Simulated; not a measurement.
A plane-wave DFT run (scalar-relativistic PAW potentials unless the input names others): input and command.

```yaml
crystal:
  lattice:
    - [-3.6685057108, 0.0, 0.0]
    - [-1.8342528554, -3.1770191394, 0.0]
    - [-2.2929994945, -1.3238638754, 11.6526800492]
  atoms:
    - { symbol: Sn, position: [0.22910401, 0.22910401, 0.2501303655] }
    - { symbol: Sn, position: [0.3540873434, 0.3540873434, 0.7501303655] }
    - { symbol: S, position: [0.509599764, 0.509599764, 0.376930412] }
    - { symbol: S, position: [-0.0320835693, -0.0320835693, 0.876930412] }
    - { symbol: S, position: [-0.2596421125, -0.2596421125, 0.6230912226] }
    - { symbol: S, position: [-0.0512921125, 0.9487078875, 0.1230912226] }
basis:
  ecutwfc: "30 meV"
kpoints:
  mp_grid: { grid: [8, 8, 3] }
hamiltonian:
  xc: pbe
  dispersion: d3bj
scf:
  occupations: { method: gaussian, width: 0.05 }
  max_iter: 100
output:
  forces: true
  eigenvalues: true
  stress: true
```

```bash
dft run input.yaml --threads 2 --pin off --max-ram 5120MiB --backend cpu --events-out ev --progress --plain --runs-dir out
```

Problem. What is wrong with this input?

Solution. The program refuses it, because of a cutoff in the wrong unit (basis.ecutwfc: 420 → "30 meV"). With the sound run's settings it is accepted.

Abridged log:
```
Error: inconsistent input (basis.ecutwfc, kpoints): the smallest per-k basis holds n_pw = 0 plane waves (k-point 1, counted from 0 among those solved) but the deck needs at least 27 band(s) per channel, and no run solves more bands than the smallest per-k basis has plane waves; raise basis.ecutwfc until the smallest per-k basis, which caps the automatic band count, holds at least 27 plane waves
```